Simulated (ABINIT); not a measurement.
Crystal: TePt.

```
Pt Te
1.0
     1.98157    1.14406    6.66103
    -1.98157    1.14406    6.66103
     0.00000   -2.28812    6.66103
Pt Te
2 2
Cartesian
  0.0000 0.0000 2.5911
  0.0000 0.0000 17.3920
  0.0000 0.0000 8.0332
  0.0000 0.0000 11.9499
```

Base run:

* Program: ABINIT 10.8.3 (patched build)
* Functional: AM05
* Potentials or basis: JTH PAW PBE v2.0
* Cutoff: 517 eV
* k mesh: 8 × 8 × 8
* Occupations: fermi-dirac, width 0.05 eV
* Spin: no spin polarisation

Its results: band gap on the k mesh none (metal or under the smearing width); pressure 1.0 GPa; largest force 0.434 eV/Å.

Q: After a change of settings the same cell gave: band gap on the k mesh none (metal or under the smearing width); pressure -1.0 GPa; largest force 0.430 eV/Å. Which change was it?
A. functional from AM05 to LDA
B. functional from AM05 to BLYP
C. functional from AM05 to PBEsol; cutoff from 517 eV to 435 eV; fine-grid cutoff from 1034.03 eV to 870.764 eV
D. functional from AM05 to PBEsol

A: A.

LDA binds more tightly than AM05, so the same cell stands under less pressure.

Caveats: the PAW data sets were made with another functional, which shifts forces and pressure a little; spin-orbit coupling is left out, which moves the levels of the heavy elements.

Wall times with 4 atoms in the input: LDA band structure, 3.6 min; BLYP band structure, 3.6 min; AM05 band structure, 3.7 min; PBEsol band structure, 3.8 min; PBEsol single point, 4 min. They ran on one thread of AMD EPYC 9R45 (Zen 5) or Arm Neoverse V2. The times give a sense of scale, and aren't a controlled comparison. The hosts were shared with other jobs, which can slow a run.
